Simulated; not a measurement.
A series in volume scale on NiH

Results calculated with an electronic-structure code, not measured. Periodic Kohn-Sham DFT of a crystal at fixed atoms, scaled to volume_scale times the given cell; pressure positive in compression, energy less spherical unpolarised free atoms, largest_vzz the field gradient of largest size among the nuclei.

The cell before it is scaled or strained (space group Fm-3m, No. 225):
```
cell vectors (Å)
   0.0000     1.8387     1.8387
   1.8387     0.0000     1.8387
   1.8387     1.8387     0.0000
atoms (fractions of the cell vectors)
Ni  0.00000  0.00000  0.00000
H   0.50000  0.50000  0.50000
```

Settings of every row: method all-electron LAPW; functional LDA; relativity scalar; k mesh 15x15x15; filling fermi-dirac; smearing width 0.05 eV; basis error target 0.5 meV/atom; nucleus gaussian.

Atom start moment: 0 on all atoms.

Limits: the cell comes from a prototype or a list of computed structures and needn't be the stable phase.

```
row  volume scale  V (Å³/atom)  energy less free atoms (eV/atom)  pressure (GPa)
  1        0.9405        5.846                           -6.0276           6.845
  2          0.98        6.092                           -6.0299          -3.393
  3             1        6.216                           -6.0256          -7.763
  4          1.02        6.341                                 ?               ?
  5          1.06        6.589                           -5.9946         -18.257
```

Question: what energy less free atoms and pressure should row 4 give?

Worked fit of energy less free atoms. Take u = (V_r/V)^(2/3) − 1 with V_r = 6.154 Å³ an atom, which is twice the finite (Eulerian) strain; such expansions in the strain, on which the Birch-Murnaghan equation of state is built, carry the rest volume and the bulk modulus. The shown rows have u = 0.03482, 0.00677, -0.00666, -0.04451. Least squares give energy less free atoms = −6.02817 − 0.3218 × u + 9.714 × u² eV/atom; a straight line predicts inner rows, each left out in turn, worse (root mean square 0.0099 against 8.2e-06 eV/atom). All shown rows lie on it to the printed digit. Its lowest point lies at u = 0.0166, or V = 6.004 Å³ an atom, and the curvature there gives the bulk modulus at fixed shape and fractions, B = (4/9)(1 + u)² E″(u)/V = 238 GPa. The withheld row has u = -0.01976, so the fit gives −6.02817 − 0.3218 × (-0.01976) + 9.714 × (-0.01976)² = -6.0180 eV/atom.

The calculation gave -6.018 eV/atom. The fit meets it to the printed digit.

Worked fit of pressure. Take u = (V_r/V)^(2/3) − 1 with V_r = 6.154 Å³ an atom, which is twice the finite (Eulerian) strain; such expansions in the strain, on which the Birch-Murnaghan equation of state is built, carry the rest volume and the bulk modulus. The shown rows have u = 0.03482, 0.00677, -0.00666, -0.04451. Least squares give pressure = −5.6385 + 325.579 × u + 945.53 × u² GPa; a straight line predicts inner rows, each left out in turn, worse (root mean square 0.96 against 0.0041 GPa). The rows lie off it by 0.000, -0.002, 0.002, 0.000. The pressure vanishes at u = 0.0165, or V = 6.005 Å³ an atom, and there the bulk modulus at fixed shape and fractions is B = −V dP/dV = (2/3)(1 + u) dP/du = 242 GPa. The withheld row has u = -0.01976, so the fit gives −5.6385 + 325.579 × (-0.01976) + 945.53 × (-0.01976)² = -11.703 GPa.

The calculation gave -11.665 GPa. The fit lies 0.038 GPa (0.15 % of the column's range) below it; its largest miss of a shown row is 0.002 GPa.

Time and hardware: 5 timed runs behind this (inputs of 2 atoms) took 17 to 23 s of wall time each (median 17 s), on one thread (processor not recorded). The program was a development build.
